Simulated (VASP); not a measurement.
Input of a VASP 6.6.1 run:

File INCAR:

```
PREC = Accurate
ENCUT = 520
EDIFF = 1E-6
ISMEAR = 0
SIGMA = 0.05
LREAL = False
LASPH = True
NELM = 60
ALGO = Fast
ISIF = 2
LWAVE = False
LCHARG = False
GGA = PE
NBANDS = 16
```

KPOINTS

```
Automatic mesh
0
Gamma
  12 12 12
```

File POSCAR:

```
MnS
1.0
    0.0000000000      2.4278361185      2.4278361185
    2.4278361185      0.0000000000      2.4278361185
    2.4278361185      2.4278361185      0.0000000000
Mn S
1 1
Direct
    0.0000000000      0.0000000000      0.0000000000
    0.5000000000      0.5000000000      0.5000000000
```

Potentials or basis: VASP PAW PBE potentials, release 64 (Mn_pv, S).

The run is started by

```console
$ cat potpaw_PBE.64/Mn_pv/POTCAR potpaw_PBE.64/S/POTCAR > POTCAR
$ mpirun -np 1 vasp_std > vasp.out
```

Q: Predict the band gap on the k mesh.

A: None (metal or under the smearing width).

Q: What does it give for the pressure?

A: -12.4 GPa.

Caveat: the run has no spin polarisation; semilocal functionals often make such compounds metallic where correlation or magnetic order opens a gap, which also shifts bond lengths. Spin polarisation is off, so any magnetic state and its effect on volume and gap are missing.

Run time: the PBE single point behind this (2 atoms in its input) took 64 s (wall time) on one MPI rank of AMD EPYC 7R43 (Zen 3). The host was shared with other jobs, which can slow a run.
